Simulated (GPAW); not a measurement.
# CrN (P-6m2) in GPAW: single point with r2SCAN

Aim: the single point of CrN with r2SCAN.

Program: GPAW 26.7.0. These are calculated values, not measurements. Logs are shortened: lines on timing, memory, paths and dates and some standing lists are left out, and cuts for length are marked. The log counts tension as positive stress, the text compression.

### 1 Starting point

It takes space group P-6m2 (No. 187, hexagonal). The conventional cell has a = 2.672 Å, b = 2.672 Å, c = 2.579 Å, α = 90.00°, β = 90.00°, γ = 120.00°. Around Cr (site symmetry -6m2) lie 6 N at 2.01 Å. Around N (site symmetry -6m2) lie 6 Cr at 2.01 Å.

The cell comes from a database or a generator and needn't be the stable form of this composition.

### 2 Single point, r2SCAN, collinear spin, ferromagnetic start

run.py reads:

```python
from ase.dft.bandgap import bandgap
from ase.io import read, write
from ase.units import GPa
from gpaw import GPAW, PW

atoms = read('CrN.cif')
atoms.set_initial_magnetic_moments([4.0, 0.0])

calc = GPAW(mode=PW(550),
            xc='MGGA_X_R2SCAN+MGGA_C_R2SCAN',
            kpts={'size': (9, 9, 8), 'gamma': True},
            occupations={'name': 'fermi-dirac', 'width': 0.05},
            nbands=15,
            maxiter=120,
            txt='gpaw.txt')
atoms.calc = calc
energy = atoms.get_potential_energy()
forces = atoms.get_forces()
stress = atoms.get_stress()
calc.write('gs.gpw')
write('result.traj', atoms)
print(f'Energy: {energy:.6f} eV')
print('Forces (eV/A):')
print(forces.round(4))
print('Stress (GPa):', (stress / GPa).round(3))
print('Moments:', calc.get_magnetic_moments().round(3))
print('Fermi level:', round(calc.get_fermi_level(), 4), 'eV')
print(f'Gap: {bandgap(calc)[0]:.4f} eV, direct: {bandgap(calc, direct=True)[0]:.4f} eV')
```

CrN.cif reads:

```cif
data_CrN
_cell_length_a 2.67178567
_cell_length_b 2.67178567
_cell_length_c 2.57894308
_cell_angle_alpha 90.00000000
_cell_angle_beta 90.00000000
_cell_angle_gamma 120.00000000
_space_group_name_H-M_alt 'P-6m2'
_space_group_name_Hall 'P -6 2'
_space_group_IT_number 187
loop_
_space_group_symop_operation_xyz
'x,y,z'
'-x+y,-x,-z'
'-y,x-y,z'
'x,y,-z'
'-x+y,-x,z'
'-y,x-y,-z'
'-y,-x,-z'
'x,x-y,z'
'-x+y,y,-z'
'-y,-x,z'
'x,x-y,-z'
'-x+y,y,z'
loop_
_atom_site_label
_atom_site_type_symbol
_atom_site_symmetry_multiplicity
_atom_site_Wyckoff_symbol
_atom_site_fract_x
_atom_site_fract_y
_atom_site_fract_z
_atom_site_occupancy
Cr1 Cr 1 f 0.6666666667 0.3333333333 0.5000000000 1
N1 N 1 c 0.3333333333 0.6666666667 0.0000000000 1
```

Potentials or basis: GPAW PAW data sets (gpaw-data 1.2.1), pw.

Command:

```console
$ OMP_NUM_THREADS=1 python run.py
```

gpaw.txt:

```text
__  _  _
 | _ |_)|_||  |
 |__||  | ||/\| - 26.7.0

Input parameters:
  mode=PW(ecut=550.0),
  kpts=MonkhorstPack(size=(9, 9, 8), gamma=True),
  maxiter=120,
  nbands=15,
  occupations=Occupations(name='fermi-dirac', width=0.05),
  xc=XC(name='MGGA_X_R2SCAN+MGGA_C_R2SCAN')

Diagonalizing LCAO Hamiltonian
Converting LCAO to pw mode

          Cr
        N

Atoms  # Å, Bohr magnetons
|   | symbol |         x |        y |        z |    initial magnetic moments |
|---|--------|-----------|----------|----------|-----------------------------|
| 0 |     Cr |  1.335893 | 0.771278 | 1.289472 | ( 0.0000,  0.0000,  4.0000) |
| 1 |      N | -0.000000 | 1.542556 | 0.000000 | ( 0.0000,  0.0000,  0.0000) |

Unit cell  # Å
| periodic |         x |        y |        z |  lengths |     angles |
|----------|-----------|----------|----------|----------|------------|
|      yes |  2.671786 | 0.000000 | 0.000000 | 2.671786 |  90.000000 |
|      yes | -1.335893 | 2.313834 | 0.000000 | 2.671786 |  90.000000 |
|      yes |  0.000000 | 0.000000 | 2.578943 | 2.578943 | 120.000000 |

Number of symmetries: 12
Symmetry operations  # r_c * U_cc + t_c -> r_c
|    | kind |            matrix            |
|----|------|------------------------------|
|  0 |  σ   |  1, 1, 0,  0,-1, 0,  0, 0, 1 |
|  1 |  C2  |  1, 1, 0,  0,-1, 0,  0, 0,-1 |
|  2 |  E   |  1, 0, 0,  0, 1, 0,  0, 0, 1 |
|  3 |  σ   |  1, 0, 0,  0, 1, 0,  0, 0,-1 |
|  4 |  C3  |  0, 1, 0, -1,-1, 0,  0, 0, 1 |
|  5 |  S3  |  0, 1, 0, -1,-1, 0,  0, 0,-1 |
|  6 |  σ   |  0,-1, 0, -1, 0, 0,  0, 0, 1 |
|  7 |  C2  |  0,-1, 0, -1, 0, 0,  0, 0,-1 |
|  8 |  σ   | -1, 0, 0,  1, 1, 0,  0, 0, 1 |
|  9 |  C2  | -1, 0, 0,  1, 1, 0,  0, 0,-1 |
| 10 |  C3  | -1,-1, 0,  1, 0, 0,  0, 0, 1 |
| 11 |  S3  | -1,-1, 0,  1, 0, 0,  0, 0,-1 |

BZ-sampling:
  Number of BZ points: 648
  Number of IBZ points: 60

  Monkhorst-Pack size: [9, 9, 8]
  Monkhorst-Pack shift: [0.0, 0.0, 0.0625]

K-points  # in reciprocal-cell coordinates
|     |                                coordinates |     weight |
|-----|--------------------------------------------|------------|
|   0 | (  0.00000000,   0.00000000,   0.00000000) | 0.00154321 |
|   1 | (  0.00000000,   0.00000000,   0.12500000) | 0.00308642 |
|   2 | (  0.00000000,   0.00000000,   0.25000000) | 0.00308642 |
|   3 | (  0.00000000,   0.00000000,   0.37500000) | 0.00308642 |
|   4 | (  0.00000000,   0.00000000,   0.50000000) | 0.00154321 |
|   5 | (  0.11111111,   0.00000000,   0.00000000) | 0.00925926 |
|   6 | (  0.11111111,   0.00000000,   0.12500000) | 0.01851852 |
|   7 | (  0.11111111,   0.00000000,   0.25000000) | 0.01851852 |
|   8 | (  0.11111111,   0.00000000,   0.37500000) | 0.01851852 |
|   9 | (  0.11111111,   0.00000000,   0.50000000) | 0.00925926 |
| ... |                                            |            |
|  59 | (  0.44444444,   0.44444444,   0.50000000) | 0.00925926 |

Plane wave coefficients: 480
Cutoff: 550.0 eV

Spin-components: 2 (collinear spins)
Bands:           15
Projectors:      11
Spin-degeneracy: 1
Datatype:        complex128

Parallelization:
  kpt:    1
  domain: 1
  band:   1

Density:
  Valence electrons: 11.0
  Components: 2
  Grid points: [15 15 14]
  Charge: 0.0  # |e|

Potential:
  Grid points: [15 15 14]

species:
  Cr:
    name:    Chromium
    Z:       24.0
    valence: 6
    core:    18
    charge:  0.0  # [|e|]
    compensation charges:
      type: gauss
      rc: 0.35  # [Å]
      lmax: 2
    cutoffs:
      filter: 2.14  # [Å]
      core: 3.04  # [Å]
    projectors
    | kind |    occ | energy [eV] | rcut [Å] |
    |------|--------|-------------|----------|
    |   4s |  1.000 |      -4.007 |    1.164 |
    |   4p |  0.000 |      -0.989 |    1.217 |
    |   3d |  5.000 |      -2.913 |    1.111 |
    |    s |        |      23.205 |    1.164 |
    |    p |        |      26.223 |    1.217 |
    |    d |        |      24.299 |    1.111 |

    Using partial waves for Cr as LCAO basis

  N:
    name:    Nitrogen
    Z:       7.0
    valence: 5
    core:    2
    charge:  0.0  # [|e|]
    compensation charges:
      type: gauss
      rc: 0.18  # [Å]
      lmax: 2
    cutoffs:
      filter: 1.11  # [Å]
      core: 0.96  # [Å]
    projectors
    | kind |    occ | energy [eV] | rcut [Å] |
    |------|--------|-------------|----------|
    |   2s |  2.000 |     -18.583 |    0.603 |
    |   2p |  3.000 |      -7.089 |    0.529 |
    |    s |        |       8.629 |    0.603 |
    |    p |        |      20.123 |    0.529 |
    |    d |        |       0.000 |    0.577 |

    Using partial waves for N as LCAO basis

Reference energy: -30064.098954  # eV

eigensolver:
  PPCG
  Converge bands: occupied
  niter=2

density mixing:
  MSR1-Mixer
  Pratt-step length: 0.05
  Maximum mixing coefficient: 0.75
  Old densities: 10
  SVD Regularization: 0.005
  Good broyden scale: 1.0
  Trust region scale: 1.0
  Backstep threshold: 4.0
  History deletion threshold: 6.0
  Fourier metric: weight=20.0, sigma=0.015

occupation numbers:
  Fermi-Dirac:
    width: 0.0500  # eV

poisson solver:
  ecut: 4400.0  # eV

xc functional:
  name: MGGA_X_R2SCAN+MGGA_C_R2SCAN with 2 nearest neighbor stencil

convergence criteria:
- Maximum [total energy] change in last 3 cyles: 0.0005 eV / valence electron
- Maximum integral of absolute [dens]ity change: 0.0001 electrons / valence electron
- Maximum integral of absolute [eigenst]ate change: 4e-08 eV^2 / valence electron
maximum number of iterations: 120

SCF iterations
|iter     | |      energy | eigst |  dens |  magmom |
|---------|-|-------------|-------|-------|---------|
|iter:   1| |  -25.135839 | +0.11 |       |  +3.9881|
|iter:   2| |  -22.987110 | -1.13 | -0.53 |  +3.9069|
|iter:   3| |  -23.084790 | -1.02 | -0.59 |  +3.4209|
|iter:   4| |  -23.388514 | -2.03 | -0.82 |  +2.9147|
|iter:   5| |  -23.789386 | -1.99 | -0.91 |  +1.9622|
|iter:   6| |  -24.010911 | -1.72 | -1.02 |  +0.2487|
|iter:   7| |  -24.090272 | -2.14 | -1.11 |  +0.9333|
|iter:   8| |  -24.129184 | -2.87 | -1.44 |  +0.9355|
|iter:   9| |  -24.153726 | -2.71 | -1.66 |  +0.5589|
|iter:  10| |  -24.149339 | -3.03 | -1.87 |  +0.4129|
|iter:  11| |  -24.159607 | -3.45 | -1.88 |  +0.4922|
|iter:  12| |  -24.161912 | -3.89 | -2.30 |  +0.5768|
|iter:  13| |  -24.161877c| -5.07 | -2.63 |  +0.5859|
|iter:  14| |  -24.161792c| -5.08 | -2.73 |  +0.5698|
|iter:  15| |  -24.161779c| -6.39 | -3.56 |  +0.5677|
|iter:  16| |  -24.161763c| -6.49 | -3.86 |  +0.5667|
|iter:  17| |  -24.161762c| -8.15c| -4.39c|  +0.5664|

Converged in 17 steps
Energy contributions relative to reference atoms: (reference = -30064.098954)

Energy contributions:
  Kinetic:          -9.396740
  Coulomb:           3.897604
  Zero:              0.206210
  External:          0.000000
  Xc:              -18.865006
  Entropy:          -0.007660
  Spinorbit:         0.000000
  ----------------------------
  Free energy:     -24.165592
  Extrapolated:    -24.161762

dipole moment: (1.539411, -0.888762, -6.421076)  # |e|*Ang

Total magnetic moment: (0.000000, 0.000000, 0.566384)

Local magnetic moments
|        x |        y |         z |
|----------|----------|-----------|
| 0.000000 | 0.000000 |  0.652821 |  # Cr   0
| 0.000000 | 0.000000 | -0.051383 |  # N    1

Fermi level: 13.378
Eigenvalues  # (at kpt = [0.000, 0.000, 0.000])
| band index |      eig [eV] | occ [0-1] |      eig [eV] | occ [0-1] |
|------------|---------------|-----------|---------------|-----------|
|          0 |        -6.466 |     1.000 |        -6.604 |     1.000 |
|          1 |         8.361 |     1.000 |         8.603 |     1.000 |
|          2 |         8.361 |     1.000 |         8.604 |     1.000 |
|          3 |         8.979 |     1.000 |         9.267 |     1.000 |
|          4 |        10.741 |     1.000 |        10.571 |     1.000 |
|          5 |        13.009 |     0.999 |        14.185 |     0.000 |
|          6 |        13.009 |     0.999 |        14.186 |     0.000 |
|          7 |        15.625 |     0.000 |        15.985 |     0.000 |
|          8 |        15.625 |     0.000 |        15.986 |     0.000 |
|          9 |        19.745 |     0.000 |        19.697 |     0.000 |
|         10 |        21.224 |     0.000 |        21.937 |     0.000 |
|         11 |        21.484 |     0.000 |        22.238 |     0.000 |
|         12 |        21.484 |     0.000 |        22.238 |     0.000 |
|         13 |        29.416 |     0.000 |        29.676 |     0.000 |
|         14 |        29.881 |     0.000 |        30.172 |     0.000 |

No gap
No difference between direct/indirect transitions

Forces  # eV/Ang
|       x |       y |       z |
|---------|---------|---------|
| 0.00000 | 0.00000 | 0.00000 |  # Cr   0
| 0.00000 | 0.00000 | 0.00000 |  # N    1

Stress tensor  # eV/Ang^3
|        x |        y |        z |
|----------|----------|----------|
| 0.058315 | 0.000000 | 0.000000 |
| 0.000000 | 0.058315 | 0.000000 |
| 0.000000 | 0.000000 | 0.070431 |

# Writing to gs.gpw (mode='')
```

It took 79 s on 1 thread of Arm Neoverse V1, shared host; peak memory 0.23 GiB.

These settings aren't checked as converged: the numbers below hold their error.

What came out:

```
Free energy            : -24.1656 eV
Pressure               : -10.0 GPa
Band gap on the k mesh : none (metal or under the smearing width)
Net moment             : 0.57 μB per cell
Site moments           : Cr +0.65; N -0.05 μB
```

Caveat: the cutoff is short for stress and forces, so pressures can be off by a GPa or more; the PAW data sets were made with another functional, which shifts forces and pressure a little; the moment fell far below its start of 4 μB, so a state of higher moment may lie lower in energy; a cell with one magnetic atom can't hold antiferromagnetic order, which such compounds often take.
